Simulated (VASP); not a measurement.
A run of VASP 6.6.1:

The input INCAR:

```
SYSTEM = CsH
PREC = Accurate
ENCUT = 520
EDIFF = 1E-7
ISMEAR = -1
SIGMA = 0.05
LREAL = .FALSE.
LASPH = .TRUE.
NELM = 100
ALGO = Normal
ISIF = 2
LWAVE = .FALSE.
LCHARG = .TRUE.
GGA = PS
LELF = .TRUE.
LVHAR = .TRUE.
NBANDS = 12
```

Contents of KPOINTS:

```
Automatic mesh
0
G
  7 7 7
  0 0 0
```

File POSCAR:

```
CsH
1.0
    0.0000000000      3.1880000000      3.1880000000
    3.1880000000      0.0000000000      3.1880000000
    3.1880000000      3.1880000000      0.0000000000
Cs H
1 1
Direct
    0.0020850000      0.0096250000      0.0022070000
    0.5024040000      0.4924430000      0.5070100000
```

Potentials or basis: VASP PAW PBE potentials, release 64 (Cs_sv, H).

Command:

```sh
$ cat potpaw_PBE.64/Cs_sv/POTCAR potpaw_PBE.64/H/POTCAR > POTCAR
$ mpirun -np 1 vasp_std > vasp.out
```

Hardware: 1 thread of Intel(R) Xeon(R) Platinum 8375C CPU @ 2.90GHz (Ice Lake), with other jobs on the host.

**Question.** Estimate the wall time of this run.

**Answer.** It took 2.3 min on 1 thread of Intel(R) Xeon(R) Platinum 8375C CPU @ 2.90GHz (Ice Lake) (shared host), peak memory 0.29 GiB. Counts: scf iterations 15, k points 172.
